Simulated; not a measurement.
GaNi, DFT, PBE, all-electron LAPW, non-relativistic, run on 1 thread of Arm Neoverse V1 on a shared host.

The cell comes from COD entry 1523760, which wasn't checked; take it as a given geometry.

Command: `dft run input.yaml --threads 1 --pin off --max-ram 3072MiB --backend cpu --events-out ev --progress --plain --runs-dir out`

```yaml
crystal:
  lattice:
    - [2.886, 0.0, 0.0]
    - [0.0, 2.886, 0.0]
    - [0.0, 0.0, 2.886]
  atoms:
    - { symbol: Ga, position: [0.0, 0.0, 0.0] }
    - { symbol: Ni, position: [0.5, 0.5, 0.5], spin: 1.5 }
magnetization:
  spin_polarized: true
kpoints:
  mp_grid: { grid: [14, 14, 14] }
  band_path:
    path:
      - [0.0, 0.0, 0.0]
      - [0.0, 0.5, 0.0]
      - [0.5, 0.5, 0.0]
      - [0.0, 0.0, 0.0]
      - [0.5, 0.5, 0.5]
      - [0.0, 0.5, 0.0]
      - [0.5, 0.5, 0.5]
      - [0.5, 0.5, 0.0]
    npoints: 5
scf:
  occupations: { method: fermi_dirac, width: 0.08 }
hamiltonian:
  xc: pbe
  pseudopotentials:
    kind: all_electron
    lapw: { basis_error: 0.00025 }
    relativity: none
output:
  forces: true
  stress: true
  eigenvalues: true
```

(1) How large is the problem that the program sets up?

(2) About how long does it take, and how much memory does it use?

Answers

(1) 120 irreducible k-points, 365 plane waves at Γ, 25 bands.

(2) 90 s of wall time for 11 SCF iterations, with a peak of 0.79 GiB. Times on shared machines scatter by tens of per cent.
